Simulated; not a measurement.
Theory: DFT PBE, scalar-relativistic, plane waves, PAW. Settings: cutoff 420 eV, Γ-centred meshes spaced at most about 0.3 Å⁻¹, and about 0.25 Å⁻¹ or finer for metals (2π included), Gaussian smearing. Spin is collinear in cells that carry moments; the others ran without spin or lost their moments.

Temperature and zero-point effects are left out.

Question: Order these relaxed structures of VH2 by energy, lowest first, with the energy over the lowest of them.
1.
(no moments)
Space group I4_1/amd:1 (No. 141). a = 3.557 Å, b = 3.557 Å, c = 7.832 Å, α = 90.00°, β = 90.00°, γ = 90.00°
```tsv
atom	site	symmetry	x	y	z
V	4a	-4m2	0.0000	0.0000	0.0000
H	8e	2mm.	0.0000	0.0000	0.2253
```

2.
(no moments)
Space group Fm-3m (No. 225). a = 4.210 Å, b = 4.210 Å, c = 4.210 Å, α = 90.00°, β = 90.00°, γ = 90.00°
```tsv
atom	site	symmetry	x	y	z
V	4a	m-3m	0.0000	0.0000	0.0000
H	8c	-43m	0.2500	0.2500	0.7500
```

3.
(parallel moments up to 0.2 μB)
Space group Fd-3m:1 (No. 227). a = 5.483 Å, b = 5.483 Å, c = 5.483 Å, α = 90.00°, β = 90.00°, γ = 90.00°
| atom | site | symmetry | x | y | z |
| --- | --- | --- | --- | --- | --- |
| V | 8b | -43m | 0.0000 | 0.0000 | 0.5000 |
| H | 16c | .-3m | 0.1250 | 0.1250 | 0.1250 |

4.
(no moments)
Space group P4_2/mnm (No. 136). a = 3.953 Å, b = 3.953 Å, c = 2.776 Å, α = 90.00°, β = 90.00°, γ = 90.00°
| atom | site | symmetry | x | y | z |
| --- | --- | --- | --- | --- | --- |
| V | 2a | m.mm | 0.0000 | 0.0000 | 0.0000 |
| H | 4f | m.2m | 0.3124 | 0.3124 | 0.0000 |

Answer: 2 (0 meV/atom), 4 (243 meV/atom), 1 (304 meV/atom), 3 (892 meV/atom). Forms: cell 2 fluorite type, Fm-3m; cell 4 rutile type, P4_2/mnm; cell 1 anatase type, I4_1/amd; cell 3 cubic Laves (C15) type, Fd-3m. Counting H atoms around V (those within 1.25 times the shortest such distance or 1.15 times the sum of covalent radii): cell 2 has V 8; cell 4 has V 6; cell 1 has V 6; cell 3 has V 12. Origin: cell 1, cell 3 and cell 4, invented; cell 2, reached from a cell as deposited in COD, among other starts.

With hydrogen, zero-point motion can shift such differences by 10 meV/atom or more. Another magnetic order may lie lower. Cells relaxed within their symmetry can be saddle points. Some candidate types were left out of the draw beforehand, so a known form may be missing.
